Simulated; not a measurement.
# LuSe: further runs on the relaxed cell

One table from this session's results is given with a row withheld; the runs are named, their logs left out.

Method: DFT PBE, scalar-relativistic, plane waves, PAW.

## The starting structure

Symmetry: Fm-3m, No. 225, cubic system. The conventional cell has a = 5.639 Å, b = 5.639 Å, c = 5.639 Å, α = 90.00°, β = 90.00°, γ = 90.00°. Lu (site symmetry m-3m) is surrounded by 6 Se at 2.82 Å. Around Se (site symmetry m-3m) lie 6 Lu at 2.82 Å.

Structure file:

```cif
data_structure
_symmetry_space_group_name_H-M 'P 1'
_symmetry_Int_Tables_number 1
_cell_length_a 3.9873
_cell_length_b 3.9873
_cell_length_c 3.9873
_cell_angle_alpha 60.000
_cell_angle_beta 60.000
_cell_angle_gamma 60.000
_cell_volume 44.82
loop_
_atom_site_label
_atom_site_type_symbol
_atom_site_fract_x
_atom_site_fract_y
_atom_site_fract_z
_atom_site_occupancy
Lu1 Lu 0.00000 0.00000 0.00000 1
Se1 Se 0.50000 0.50000 0.50000 1
```

It is the result of an earlier relaxation at this level (volume 22.41 Å³/atom; gap on the mesh: none (metal)).

The first run:

input.yaml reads:

```yaml
crystal:
  lattice:
    - [0.0, 2.8194408349, 2.8194408349]
    - [2.8194408349, 0.0, 2.8194408349]
    - [2.8194408349, 2.8194408349, 0.0]
  atoms:
    - { symbol: Lu, position: [0.0, 0.0, 0.0] }
    - { symbol: Se, position: [0.5, 0.5, 0.5] }
basis:
  ecutwfc: 420
kpoints:
  mp_grid: { grid: [14, 14, 14] }
  band_path:
    path:
      - [[0.0, 0.0, 0.0], [0.5, 0.0, 0.5], [0.625, 0.25, 0.625]]
      - [[0.375, 0.375, 0.75], [0.0, 0.0, 0.0], [0.5, 0.5, 0.5], [0.5, 0.25, 0.75], [0.5, 0.0, 0.5]]
    npoints: 14
hamiltonian:
  xc: pbe
scf:
  occupations: { method: gaussian, width: 0.1 }
  n_extra_bands: 6
output:
  forces: true
  stress: true
  eigenvalues: true
  populations: true
  dos: { projected: true, de: 0.02, nscf_kmesh: { grid: [21, 21, 21] } }
  bader: true
  write_density: true
  write_potential: true
  elf: true
  volumetric_format: npy
```

On the command line:

```sh
dft run input.yaml --threads 1 --pin off --max-ram 2560MiB --backend cpu --events-out ev --progress --plain --runs-dir out
```

Steps of the session up to this table: Electronic structure at the relaxed geometry; Back to the database's cell; Volume × 0.97; Point at V/V0 = 1.03; Point at V/V0 = 0.94; Volume × 1.06; Point at V/V0 = 0.91; Point at V/V0 = 1.10; Point at V/V0 = 0.88.

One table of the session follows, with a row left open; its other results are not shown here.

It belongs to the step «Fit of the equation of state». 

```
volume (Å³/atom)  energy above the lowest point (meV/atom)  pressure (GPa)
          19.723                                     105.3           14.10
          20.395                                      55.7            9.67
          21.068                                      23.3            5.91
          21.740                                         ?               ?
          22.412                                       0.0           -0.01
          23.085                                       5.0           -2.30
          23.757                                      18.9           -4.17
          24.654                                      48.1           -6.16
```

**Question.** Estimate the row for volume (Å³/atom) = 21.740.

Worked estimate for «energy above the lowest point (meV/atom)». A straight line through the neighbours (21.068, 23.3) and (22.412, 0.0) gives 23.3 + (0.0 − 23.3) × (21.740 − 21.068) / (22.412 − 21.068) = 11.7; a parabola fitted to 4 rows on both sides gives 5.4.

The run gave: energy above the lowest point (meV/atom): 5.4; pressure (GPa): 2.70. In «energy above the lowest point (meV/atom)» the line misses by +6.3 and the parabola by 0.0.

To keep in mind: The final runs have no spin polarisation, so no magnetic state was tried and one may lie lower.

Wall time of the runs with 2 atoms in the input, where recorded: PBE single point (9 runs), 2.9 to 20 s each; PBE cell relaxation, 24 s. They ran on one thread of Intel Xeon 6975P-C (Granite Rapids). The times give a sense of scale, and aren't a controlled comparison. The hosts were shared with other jobs. The program was a development build.
